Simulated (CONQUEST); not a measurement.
# ZnSe (Stilleite) (F-43m) in CONQUEST: further runs, part 2 of 2

CONQUEST 1.3. The steps go on from the part before.

### Step 4. Single point, PBE

Input file Conquest_input:

```
IO.Title ZnSe
IO.Coordinates coords.dat
IO.FractionalAtomicCoords T
IO.Iprint 2
IO.Iprint_init 1
General.NumberOfSpecies 2
General.PseudopotentialType hamann
AtomMove.TypeOfRun static
AtomMove.FullStress T
Grid.GridCutoff 120
DM.SolutionMethod diagon
Diag.MPMesh T
Diag.GammaCentred T
Diag.MPMeshX 3
Diag.MPMeshY 3
Diag.MPMeshZ 2
Diag.kT 0.00183747
minE.SCTolerance 1e-6
SC.MaxIters 100
IO.AtomChargeOutput T
%block ChemicalSpeciesLabel
1 78.960 Se
2 65.390 Zn
%endblock
```

Input file coords.dat:

```
    7.5732633803     0.0000000000     0.0000000000
    0.0000000000     7.5732633803     0.0000000000
    0.0000000000     0.0000000000    10.7102117839
4
  0.0000000000   0.5000000000   0.2500000000 1 T T T
  0.5000000000   0.0000000000   0.7500000000 1 T T T
  0.0000000000   0.0000000000   0.0000000000 2 T T T
  0.5000000000   0.5000000000   0.5000000000 2 T T T
```

Potentials or basis: PseudoDojo NC PBE, SZP, grid cutoff 120 Ha.

Launch:

```
> Conquest
```

Standard output:

```text
Simulation cell dimensions:     7.5733 a0 x     7.5733 a0 x    10.7102 a0

      Atomic coordinates (a0)
         Atom         X         Y         Z  Species
            1    0.0000    3.7866    2.6776        1
            2    3.7866    0.0000    8.0327        1
            3    0.0000    0.0000    0.0000        2
            4    3.7866    3.7866    5.3551        2

         Monkhorst-Pack mesh:   3 x   3 x   2 gamma-centred
        This calculation includes non-local pseudopotentials,
         with a maximum core radius of      6.36632333

    Job title: ZnSe
    Job to be run: static calculation

[... 5 lines left out ...]
      Using Fermi-Dirac smearing

    Integration grid size:     40 x   40 x   60

    Integration grid spacing:  0.189 a0 x 0.189 a0 x 0.179 a0

    Number of species:  2
    --------------------------------------------------------
    |   #  mass (au)  Charge (e)  SF Rad (a0)  NSF  Label  |
    --------------------------------------------------------
    |   1     78.960      16.000        6.627   14  Se     |
    |   2     65.390      20.000        6.627   13  Zn     |
    --------------------------------------------------------
          SCF tolerance:                 0.00000100
          SCF iterations:               100

    The functional used will be GGA PBE96

           radial cut-off to be used is taken to be max PAO cut-off radius for this species:    6.366323

           greatest ang. mom. for making density from PAOs:  2

           radial cut-off to be used is taken to be max PAO cut-off radius for this species:    6.252882

           greatest ang. mom. for making density from PAOs:  2
    Minimum blocs/proc is     1500. Maximum blocs/proc is     1500
    set_atom_dens: In set_atomic_density, electrons :      72.000000000000
 matrix_size & matrix_size_padH =           54          54

    Screened ion int: energy:    -545.161706006287 Ha

    new_SC_potl: Starting.  Tolerance:  0.10000E-05

    PulayMixSC: Starting Pulay mixing, A_up =  0.500 A_dn =  0.500
    PulayMixSC: Spin non-polarised calculation.
          Harris-Foulkes Energy            :      -660.608822117577120 Ha
          (TS=0 as O(N) or entropic contribution is negligible)
          DFT Total Energy                 :      -660.548346943599881 Ha
          Total number of electrons        :        71.999999999999673
    PulayMixSC: Pulay iteration     1 residual:              0.14007E-02
          Harris-Foulkes Energy            :      -660.576421533740358 Ha
          (TS=0 as O(N) or entropic contribution is negligible)
          DFT Total Energy                 :      -660.574944241586081 Ha
          Total number of electrons        :        72.000020862794472
    PulayMixSC: Pulay iteration     2 residual:              0.44697E-03
          Harris-Foulkes Energy            :      -660.575347411535404 Ha
          (TS=0 as O(N) or entropic contribution is negligible)
          DFT Total Energy                 :      -660.575227207136095 Ha
          Total number of electrons        :        72.000033561259997
    PulayMixSC: Pulay iteration     3 residual:              0.18845E-03
          Harris-Foulkes Energy            :      -660.575255986124375 Ha
          (TS=0 as O(N) or entropic contribution is negligible)
          DFT Total Energy                 :      -660.575249716174426 Ha
          Total number of electrons        :        72.000042199893130
    PulayMixSC: Pulay iteration     4 residual:              0.26289E-04
          Harris-Foulkes Energy            :      -660.575251190300946 Ha
          (TS=0 as O(N) or entropic contribution is negligible)
          DFT Total Energy                 :      -660.575251170002957 Ha
          Total number of electrons        :        72.000042581647648
    PulayMixSC: Pulay iteration     5 residual:              0.19990E-05
          Harris-Foulkes Energy            :      -660.575251173182892 Ha
          (TS=0 as O(N) or entropic contribution is negligible)
          DFT Total Energy                 :      -660.575251171524314 Ha
          Total number of electrons        :        72.000042596566985
    PulayMixSC: Pulay iteration     6 residual:              0.24230E-06
    PulayMixSC: Reached SCF tolerance of  0.24230E-06 after      6 iterations
      | Number of electrons      =        72.000043
      |* band energy as 2Tr[K.H] =      -109.803502735038805 Ha
      |  screened ion-ion energy =      -545.161706006286636 Ha
      |  Ha correction           =         3.110649933120226 Ha
      |  XC correction           =        -8.720705149409090 Ha
      |* Harris-Foulkes energy   =      -660.575251173182892 Ha
      |* DFT total energy        =      -660.575251171524314 Ha
      |  estimated accuracy      =        -0.000000001658577 Ha

    force: Forces on atoms (Ha/a0)
    force:  Atom   X              Y              Z
    force:     1  -0.0000000000  -0.0000000000   0.0000000000
    force:     2  -0.0000000000  -0.0000000000  -0.0000000000
    force:     3  -0.0000000000  -0.0000000000   0.0000000000
    force:     4  -0.0000000000  -0.0000000000  -0.0000000000

    force: Maximum force :        0.00000000(Ha/a0) on atom         3 in z direction
    force: Force Residual:        0.00000000 Ha/a0
    force: Total stress:         -6.23926773     0.00000000     0.00000000 GPa
                             0.00000000    -6.23926773     0.00000000
                             0.00000000     0.00000000    -4.83188410
    force: Average pressure:      5.77013986 GPa

    force: Finished force
    get_E_and_F: Change in energy during last step of electronic optimisation:  0.17118E-07

    BIBLIOGRAPHY: Please consider citing the following references in the conquest.bib file

    CONQUEST:         Bowler2002pt, Miyazaki2004, Nakata2020
    Basis:            Bowler2019
    DM:               Bowler:2006xr
    Pseudopotentials: Hamann2013, Bowler2019
    XC functional:    Perdew1996
```

The run converged, but some of its settings lie outside the range that counts as converged, so its numbers aren't taken as properties of the crystal.

What came out:

```
Free energy            : -17975.1683 eV
Pressure               : 5.8 GPa
Band gap on the k mesh : 1.65 eV
Mulliken charges       : Se -0.38; Zn +0.38 e
```

Caveat: the k mesh is coarse (spacing up to 0.55 Å⁻¹), so the values aren't converged; the atomic basis is small; Mulliken charges move with the basis; an odd mesh through Γ misses points on the zone boundary, where band edges often lie; the basis of atomic orbitals isn't converged, which shifts pressures, moduli and gaps; the run breaks the cell's symmetry a little.

### Step 5. Single point, PBE

Changes to Conquest_input since step 4:

```diff
@@ -13,5 +13,5 @@
 Diag.GammaCentred T
-Diag.MPMeshX 3
-Diag.MPMeshY 3
-Diag.MPMeshZ 2
+Diag.MPMeshX 4
+Diag.MPMeshY 4
+Diag.MPMeshZ 3
 Diag.kT 0.00183747
```

coords.dat is that of step 4.

Launch:

```
> Conquest
```

The run converged. Its results:

```yaml
Free_energy: -17975.3132 eV
Pressure: 5.5 GPa
Band_gap_on_the_k_mesh: 1.67 eV
Mulliken_charges: Se -0.38; Zn +0.38 e
```

Levels at points of the mesh, in eV from the valence-band top:
```
           k point  band 33  band 34  band 35  band 36  band 37  band 38  band 39  band 40
(0.00, 0.00, 0.00)    -2.16     0.00     0.00     0.00     1.67     3.77     3.89     6.03
(0.00, 0.50, 0.00)    -2.55    -2.55    -0.91    -0.91     4.50     4.50     7.28     7.28
(0.50, 0.00, 0.00)    -2.55    -2.55    -0.91    -0.91     4.50     4.50     7.28     7.28
(0.50, 0.50, 0.00)    -2.17    -2.17    -2.16    -2.16     3.77     3.77     3.89     3.89
```

Caveat: the atomic basis is small; Mulliken charges move with the basis; the box holds several primitive cells, so bands are folded and the points are those of the box's own zone; the basis of atomic orbitals isn't converged, which shifts pressures, moduli and gaps; the run breaks the cell's symmetry a little.

### Step 6. Single point, PBE

Changes to Conquest_input since step 5:

```diff
@@ -13,5 +13,5 @@
 Diag.GammaCentred T
-Diag.MPMeshX 4
-Diag.MPMeshY 4
-Diag.MPMeshZ 3
+Diag.MPMeshX 5
+Diag.MPMeshY 5
+Diag.MPMeshZ 4
 Diag.kT 0.00183747
```

coords.dat is that of step 5.

Potentials or basis: PseudoDojo NC PBE, SZP, grid cutoff 120 Ha.

Launch:

```
> Conquest
```

Results (log left out):

```
Free energy            : -17975.3453 eV
Pressure               : 5.4 GPa
Band gap on the k mesh : 1.67 eV
Mulliken charges       : Se -0.38; Zn +0.38 e
```

Caveat: the atomic basis is small; Mulliken charges move with the basis; an odd mesh through Γ misses points on the zone boundary, where band edges often lie; the basis of atomic orbitals isn't converged, which shifts pressures, moduli and gaps; the run breaks the cell's symmetry a little.

### Step 7. The reference run

An earlier run on the cell as given: functional PBE; potentials or basis PseudoDojo NC PBE, DZP, grid cutoff 120 Ha; k mesh 7 × 7 × 5; occupations fermi-dirac, width 0.05 eV; no spin polarisation.

- Pressure: 4.3 GPa
- Band gap on the k mesh: 1.49 eV
- Mulliken charges: Se -0.11; Zn +0.11 e

### Step 8. Overview

| potentials or basis | k mesh | gap on the mesh (eV) | pressure (GPa) |
| --- | --- | --- | --- |
| PseudoDojo NC PBE, SZP, grid cutoff 120 Ha | 4 × 4 × 3 | 1.67 | 5.5 |
| PseudoDojo NC PBE, SZP, grid cutoff 120 Ha | 5 × 5 × 4 | 1.67 | 5.4 |
| PseudoDojo NC PBE, DZP, grid cutoff 120 Ha | 7 × 7 × 5 | 1.49 | 4.3 |

Alike in all rows: task single point; level PBE; no spin polarisation; cell as given; smearing fermi-dirac 0.05 eV.

Caveats: the basis of atomic orbitals isn't converged, which shifts pressures, moduli and gaps; the run breaks the cell's symmetry a little; the atomic basis is small (some runs); the box holds several primitive cells, so bands are folded and the points are those of the box's own zone (some runs); an odd mesh through Γ misses points on the zone boundary, where band edges often lie (some runs).

Absolute energies hang on the potentials; compare differences alone.

### Step 9. Comparison with measurements

Step 5. A measured gap of ZnSe is 2.695 eV (an exciton energy, a little under the gap; 300 K; “Alloy Disordering Effects on the Thermal Conductivity and Energy Gap Temperature Dependence of Cd1−xZnxSe Ternary Crystals Grown by the Bridgman Method”, 2023, pmc:10253836); the calculated 1.67 eV misses it by -1.03 eV. Spin-orbit coupling on Se is left out. The value is that of PBE in an atomic basis (PseudoDojo NC PBE, SZP, grid cutoff 120 Ha), whose error adds to the functional's,, without temperature or zero-point motion. Semilocal functionals fall short of measured gaps as a rule.

Step 6. The gap isn't set beside the deposited one, since this odd mesh misses points on the zone boundary.
